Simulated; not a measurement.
Magnetovolume behaviour of EuSe (Fm-3m)

The reference geometry is a structure as deposited in COD; nothing is relaxed.

Settings: LDA, 11×11×11 k mesh, Fermi–Dirac smearing of 0.05 eV. PAW means the program on its default frozen-core files; LAPW is all-electron LAPW. Site moments are integrated in spheres about the atoms, whose radii differ between the methods.

Input of the first run:

```yaml
crystal:
  lattice:
    - [0.0, 3.0955, 3.0955]
    - [3.0955, 0.0, 3.0955]
    - [3.0955, 3.0955, 0.0]
  atoms:
    - { symbol: Eu, position: [0.0, 0.0, 0.0], spin: 7.0 }
    - { symbol: Se, position: [0.5, 0.5, 0.5] }
magnetization:
  spin_polarized: true
kpoints:
  mp_grid: { grid: [11, 11, 11] }
scf:
  occupations: { method: fermi_dirac, width: 0.05 }
hamiltonian:
  xc: lda
  pseudopotentials: { kind: paw }
output:
  forces: true
  stress: true
  eigenvalues: true
  populations: true
```

Command: `dft run input.yaml --threads 1 --pin off --max-ram 3072MiB --backend cpu --events-out ev --progress --plain --runs-dir out`

The input for «volume scaled by 1.18» by LAPW differs from it in these lines, output keys apart:

```diff
-    - [0.0, 3.0955, 3.0955]
-    - [3.0955, 0.0, 3.0955]
-    - [3.0955, 3.0955, 0.0]
+    - [0.0, 3.2710823482, 3.2710823482]
+    - [3.2710823482, 0.0, 3.2710823482]
+    - [3.2710823482, 3.2710823482, 0.0]
-  pseudopotentials: { kind: paw }
+  pseudopotentials: { kind: all_electron, lapw: { basis_error: 0.001 } }
```

The cell shown is scaled evenly to other volumes, and every spin-polarised run starts from the same moments.

The search for lower states is left at its default.

Question: Over V/V₀ from 0.72 to 1.18, do the moments collapse, and if so where?

Answer: The moments survive down to the smallest volume, V/V₀ = 0.72 at 15 GPa, where the largest is 6.54 μB.
| V/V₀ | Å³/atom | M PAW (μB/cell) | M LAPW (μB/cell) | largest site moment, PAW (μB) | P PAW (GPa) | P LAPW (GPa) | F − F(unpolarised), PAW (meV/atom) |
| --- | --- | --- | --- | --- | --- | --- | --- |
| 0.72 | 21.36 | 6.81 | 6.81 | 6.54 | 15.5 | 15.7 | -3107 |
| 0.8 | 23.73 | 6.87 | 6.87 | 6.63 | 5.1 | 5.2 | -3234 |
| 0.85 | 25.21 | 6.91 | 6.91 | 6.68 | 0.9 | 1.0 | -3299 |
| 0.9 | 26.70 | 6.93 | – | 6.72 | -2.2 | – | -3356 |
| 0.95 | 28.18 | 6.96 | 6.96 | 6.76 | -4.4 | -4.3 | -3406 |
| 1 | 29.66 | 6.98 | 6.98 | 6.79 | -6.0 | -5.9 | -3449 |
| 1.05 | 31.14 | 6.99 | – | 6.82 | -7.2 | – | -3488 |
| 1.1 | 32.63 | 7.00 | – | 6.85 | -8.0 | – | -3521 |
| 1.18 | 35.00 | 7.00 | 7.00 | 6.88 | -8.9 | -8.8 | -3566 |

Question: Fit a third-order Birch–Murnaghan equation to the PAW pressures of the magnetic runs between 0.85 and 1.11 V₀. What are the zero-pressure volume and bulk modulus?

Answer: V = 25.58 Å³/atom (0.862 V₀), B = 57 GPa, B′ = 4.5, with a worst miss of 0.01 GPa. Cell shape and inner coordinates are held, so these aren't the relaxed crystal's values unless symmetry fixes them.

The PAW files were made with PBE; the program remakes their cores once for the run's functional and then keeps them frozen. Without U a semilocal functional puts the f levels too near the Fermi level, which can change moments and the order of magnetic states; site and cell moments are spin moments.  Spin–orbit coupling is left out although heavy atoms are present. With open f shells a run can end in a state that isn't the lowest. None of this fixes the real material's magnetic order: only patterns that fit the cell were computed, at zero temperature, with a functional that can overstate moments.

Timing: 24 timed runs behind this (inputs of 2 atoms) took 3.6 to 65 s of wall time each (median 13 s), on one thread of Arm Neoverse V1. The hosts were shared, and the program was a development build.
